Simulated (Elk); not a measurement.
## Band table of a virtual crystal with nuclear charges 22.15, 22.15, 8.00

```
cell (Å)
  2.9194 0.0000 0.0000
  -1.4597 2.5283 0.0000
  0.0000 0.0000 4.7130
atom  nuclear charge  fractional position
  1  22.15  0.6667 0.3333 0.2787
  2  22.15  0.3333 0.6667 0.7213
  3  8.00  0.0000 0.0000 0.0000
```

The cell is entry 1532773 of the Crystallography Open Database, unrelaxed.

Computed with Elk 11.2.3 (with local patches); functional PBE, scalar-relativistic. Settings: a Γ-centred 12×12×7 k mesh, Fermi–Dirac smearing of 0.054 eV, R·Kmax = 7.5, lmax = 8, sphere radii Z=22.15 2.19, O 1.64 bohr, no spin polarisation. Methods: all-electron APW+lo with Dirac cores.

This run: nuclear charge of Ti moved to 22.15.

Fractional nuclear charges stand for the mean of neighbouring elements (virtual-crystal approximation).

Elk's basis wasn't converged run by run.

Path points, in fractions of the reciprocal vectors: Γ (0.000, 0.000, 0.000), M (0.500, 0.000, 0.000), K (0.333, 0.333, 0.000), A (0.000, 0.000, 0.500), L (0.500, 0.000, 0.500), H (0.333, 0.333, 0.500). Levels in eV from the Fermi level; bands 9 to 24, counted from the lowest band of the run. The gap is zero.

```
# k(1/Å) point b9 b10 b11 b12 b13 b14 b15 b16 b17 b18 b19 b20 b21 b22 b23 b24
0.000 Γ -21.36 -7.86 -5.98 -5.98 -4.04 -0.72 0.03 0.10 0.10 0.58 0.58 0.99 0.99 3.72 3.72 5.36
0.249 - -21.30 -7.76 -6.41 -6.03 -3.69 -1.21 -0.02 0.16 0.39 0.59 0.76 1.17 1.31 3.25 3.67 6.21
0.497 - -21.16 -7.52 -7.18 -6.15 -3.09 -1.72 -0.57 0.31 0.70 0.99 1.22 1.85 1.85 2.77 3.51 7.76
0.746 - -21.00 -7.89 -7.30 -6.32 -2.82 -1.85 -0.90 0.65 0.86 1.65 1.65 2.30 2.32 3.19 3.28 9.11
0.994 - -20.88 -8.35 -7.20 -6.47 -2.98 -1.74 -0.88 0.88 1.09 2.28 2.33 2.52 2.62 3.00 3.99 8.06
1.243 M -20.84 -8.51 -7.18 -6.53 -3.09 -1.71 -0.80 0.87 1.31 2.56 2.63 2.68 2.80 2.88 4.37 7.17
1.422 - -20.83 -8.45 -7.15 -6.64 -2.95 -1.72 -0.93 0.95 1.25 2.23 2.53 2.77 2.84 3.07 4.74 7.21
1.601 - -20.81 -8.29 -7.09 -6.96 -2.64 -1.73 -1.20 1.10 1.15 1.90 2.25 2.66 2.84 3.56 5.63 7.35
1.781 - -20.80 -8.03 -7.36 -7.04 -2.36 -1.68 -1.42 1.03 1.34 1.71 2.02 2.51 2.71 4.00 6.71 7.64
1.960 K -20.79 -7.73 -7.73 -7.02 -2.28 -1.56 -1.56 1.18 1.18 1.66 2.07 2.50 2.50 4.16 7.68 8.12
2.199 - -20.81 -8.04 -7.30 -7.03 -2.33 -1.73 -1.45 0.94 1.46 1.64 1.93 2.39 2.93 3.93 5.79 8.87
2.438 - -20.89 -8.04 -7.19 -6.78 -2.43 -1.93 -1.32 0.82 1.32 1.56 1.74 2.51 3.09 3.50 3.96 9.37
2.677 - -21.02 -7.71 -7.32 -6.43 -2.65 -1.98 -1.04 0.62 0.98 1.46 1.51 2.18 2.66 2.84 3.40 9.29
2.917 - -21.17 -7.54 -7.10 -6.18 -3.12 -1.72 -0.56 0.40 0.64 0.92 1.22 1.68 1.89 2.77 3.53 7.66
3.156 - -21.30 -7.76 -6.38 -6.03 -3.71 -1.19 -0.05 0.24 0.39 0.51 0.73 1.22 1.25 3.27 3.67 6.16
3.395 Γ -21.36 -7.86 -5.98 -5.98 -4.04 -0.72 0.03 0.10 0.10 0.58 0.58 0.99 0.99 3.72 3.72 5.36
3.617 - -21.34 -8.00 -6.01 -6.01 -3.71 -1.02 0.05 0.05 0.36 0.59 0.59 1.26 1.26 3.46 3.46 4.59
3.839 - -21.30 -8.25 -6.06 -6.06 -2.95 -1.48 -0.15 -0.15 0.82 1.09 1.09 1.61 1.61 2.81 2.81 3.33
4.061 A -21.29 -8.36 -6.08 -6.08 -2.31 -1.91 -0.24 -0.24 1.05 1.60 1.60 1.93 1.93 2.06 2.06 2.73
4.268 - -21.26 -8.24 -6.27 -6.10 -2.19 -2.05 -0.42 -0.12 1.08 1.40 1.47 1.59 1.81 2.41 2.48 3.34
4.476 - -21.18 -7.95 -6.75 -6.16 -2.33 -1.85 -0.82 0.20 0.90 1.21 1.28 1.51 1.87 2.89 3.19 4.39
4.683 - -21.07 -7.61 -7.36 -6.24 -2.43 -1.53 -1.20 0.43 0.51 1.31 1.34 1.81 2.06 3.33 3.99 5.40
4.890 - -20.96 -7.96 -7.34 -6.32 -2.26 -1.60 -1.19 -0.08 0.54 1.76 1.79 2.24 2.32 3.68 4.70 6.12
5.097 - -20.88 -8.36 -7.23 -6.40 -1.99 -1.74 -1.05 -0.52 0.48 2.29 2.44 2.55 2.63 3.90 5.12 6.40
5.304 L -20.85 -8.51 -7.20 -6.42 -1.91 -1.72 -0.95 -0.73 0.45 2.52 2.63 2.79 2.84 3.98 5.18 6.41
5.483 - -20.84 -8.45 -7.18 -6.58 -1.79 -1.75 -1.04 -0.57 0.66 2.33 2.46 2.76 2.93 3.74 5.55 6.52
5.663 - -20.81 -8.30 -7.15 -6.98 -1.83 -1.51 -1.16 -0.13 1.08 1.95 2.21 2.68 3.01 3.35 6.18 6.83
5.842 - -20.79 -8.08 -7.43 -7.12 -1.91 -1.26 -1.19 0.48 1.29 1.57 2.17 2.57 3.01 3.01 6.75 7.20
6.021 H -20.77 -7.80 -7.80 -7.11 -1.93 -1.18 -1.18 1.09 1.09 1.30 2.39 2.39 2.90 3.00 7.21 7.21
6.261 - -20.80 -8.03 -7.38 -7.12 -1.92 -1.26 -1.25 0.76 0.82 1.43 2.39 2.47 2.95 3.04 6.37 7.46
6.500 - -20.89 -7.92 -7.22 -6.95 -2.05 -1.39 -1.34 0.57 0.68 1.02 2.11 2.51 2.89 2.93 5.56 6.79
6.739 - -21.01 -7.49 -7.45 -6.54 -2.33 -1.47 -1.27 0.38 0.84 0.87 1.82 1.85 2.48 2.78 4.74 5.82
6.978 - -21.15 -7.84 -6.88 -6.25 -2.36 -1.78 -0.92 0.22 1.05 1.06 1.25 1.61 2.05 2.56 3.74 4.70
7.217 - -21.25 -8.21 -6.32 -6.11 -2.14 -2.09 -0.47 -0.08 1.09 1.29 1.52 1.53 1.85 2.31 2.72 3.49
7.456 A -21.29 -8.36 -6.08 -6.08 -2.31 -1.91 -0.24 -0.24 1.05 1.60 1.60 1.93 1.93 2.06 2.06 2.73
```

The Elk run behind this (3 atoms in its input) took 37 s of wall time on one thread of Intel Xeon 6975P-C (Granite Rapids). Command: `OMP_NUM_THREADS=1 elk`. The host was shared with other jobs.
